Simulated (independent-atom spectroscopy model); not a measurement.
**X-ray fluorescence of TaTiC₂**

Material: TaTiC₂, density 9.834 g/cm³ (from a DFT-relaxed cell). Simulated primary fluorescence of a thick homogeneous sample (Sherman equation, xraylib cascade cross sections); no secondary enhancement or detector response. Only a fixed set of main lines is modelled (Kα, Kβ; from Sc Lℓ, Lη, Lα, Lβ1-4,6,15, Lγ1-3; from Gd Mα and Mβ, which are rough), and Siegbahn partners within 80 eV are merged at their weighted mean. Lines under 1 keV or 0.3 % are left out.

Conditions: 22.163 keV photons, incidence 45°, take-off 45° from the surface.

```
energy (keV)  assignment  relative intensity  depth (μm)
       1.709    Ta Mα1,2                 2.8        0.59
       1.766       Ta Mβ                0.63        0.39
       4.509    Ti Kα1,2                 4.7         1.3
       4.932    Ti Kβ1,3                0.74         1.6
       7.173       Ta Lℓ                 3.5         3.0
       8.140    Ta Lα1,2               100.0         3.9
       8.428       Ta Lη                 1.8         4.1
       9.213      Ta Lβ4                15.8         4.9
       9.316      Ta Lβ6                 1.4         5.1
       9.343      Ta Lβ1                84.3         5.1
       9.488      Ta Lβ3                21.2         5.2
       9.651   Ta Lβ2,15                24.5         5.4
      10.895      Ta Lγ1                11.6         3.8
      11.251    Ta Lγ2,3                 5.9         3.2
```

The depth is the 1/e sampling depth of each line in this geometry.

Question: How do the shares of the listed intensity compare with the atomic fractions?

Answer: Ta: 98.1 % of the intensity, 25.0 % of the atoms; Ti: 1.9 % of the intensity, 25.0 % of the atoms. Excitation, fluorescence yield and absorption in the matrix differ from line to line. No peak is listed for C (not excited, outside the range or under the cut).
